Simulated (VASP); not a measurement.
The system is SrCu2As2.

```
Sr As Cu
1.0
    -2.09277    2.09277    5.41093
     2.09277   -2.09277    5.41093
     2.09277    2.09277   -5.41093
Sr As Cu
1 2 2
Direct
  0.00000 0.00000 0.00000
  0.37027 0.37027 0.00000
  0.62973 0.62973 0.00000
  0.75000 0.25000 0.50000
  0.25000 0.75000 0.50000
```

The cell is a database's computed one.

* Program: VASP 6.6.1
* Task: relaxation of cell and atoms
* Functional: PBEsol
* Potentials or basis: VASP PAW PBE potentials, release 64 (Sr_sv, As, Cu)
* Cutoff: 600 eV
* k mesh: 7 × 7 × 7
* Occupations: fermi-dirac, width 0.05 eV
* Spin: no spin polarisation
* Hubbard terms: Cu d U = 3 eV

At the start: pressure -2.0 GPa; volume 18.96 Å³/atom.

How do energy, volume and symmetry change on relaxing?

Over 8 steps the energy falls by 3.4 meV/atom and the volume is 18.41 Å³/atom (-2.9 %); space group I4/mmm (No. 139, to 0.05 Å).

The path:
```csv
step,energy change (eV),largest force (eV/Å),pressure (GPa),volume (Å³)
1,0.0000,0.0659,-1.96,94.79
2,-0.0132,0.1648,0.69,91.64
3,-0.0147,0.1394,0.02,92.41
4,-0.0147,0.1413,0.02,92.36
5,-0.0143,0.1526,0.36,92.00
6,-0.0147,0.1433,0.11,92.31
7,-0.0162,0.0905,0.03,92.22
8,-0.0172,0.0044,0.10,92.06
```

Final structure:
```
Sr As Cu
1.0
    -2.07263    2.07263    5.35772
     2.07263   -2.07263    5.35772
     2.07263    2.07263   -5.35772
Sr As Cu
1 2 2
Direct
  0.00000 0.00000 0.00000
  0.37230 0.37230 0.00000
  0.62770 0.62770 0.00000
  0.75000 0.25000 0.50000
  0.25000 0.75000 0.50000
```

Caveat: the PAW data sets were made with another functional, which shifts forces and pressure a little; U without spin polarisation on a metal has little footing; the U is typed as a test and isn't derived for this compound.

The PBEsol+U cell relaxation behind this (5 atoms in its input) took 21 min on one MPI rank of Intel Xeon Platinum 8375C (Ice Lake). The command was `mpirun -np 1 vasp_std > vasp.out`. The host was shared, so the time is rough.
